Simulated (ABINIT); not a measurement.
The system is LiPb.

```
CELL_PARAMETERS angstrom
2.49350 1.43962 2.06267
-2.49350 1.43962 2.06267
0.00000 -2.87925 2.06267
ATOMIC_POSITIONS crystal
Pb 0.00000 0.00000 0.00000
Li 0.50000 0.50000 0.50000
```

```yaml
Program: ABINIT 10.8.3 (patched build)
Task: single point
Functional: PBE
Potentials_or_basis: JTH PAW PBE v2.0
Cutoff: 599 eV
k_mesh: 8 × 8 × 8
Occupations: fermi-dirac, width 0.05 eV
Spin: no spin polarisation
```

On this cell: pressure 0.8 GPa; largest force under 0.003 eV/Å; band gap on the k mesh none (metal or under the smearing width).

The same run follows on a disturbed copy (atoms moved at random, drawn with an rms of 0.05 Å):

```xyz
2
Lattice="2.4935 1.4396 2.0627 -2.4935 1.4396 2.0627 0.0000 -2.8792 2.0627" Properties=species:S:1:pos:R:3 pbc="T T T"
Pb    0.0046   -0.0039   -0.0258
Li   -0.0333   -0.0146    3.1113
```

Task: What changes?

Result: The energy (extrapolated to zero smearing) moves by +1.3 meV/atom; pressure 0.8 GPa; largest force 0.087 eV/Å; band gap on the k mesh none (metal or under the smearing width).

Forces in eV/Å, atoms in the order of the input:
```
Pb  -0.060 -0.017  0.061
Li   0.060  0.017 -0.061
```

Stress tensor (GPa, compression positive):
```
 0.93  0.03  0.00
 0.03  0.90 -0.01
 0.00 -0.01  0.68
```

Cost: of two timed runs behind this (PBE single point; inputs of 2 atoms), the shorter took 36 s of wall time and the longer 2.2 min, on one thread of Arm Neoverse V1. Launch command: `abinit run.abi > log 2>&1`. The hosts were shared with other jobs.
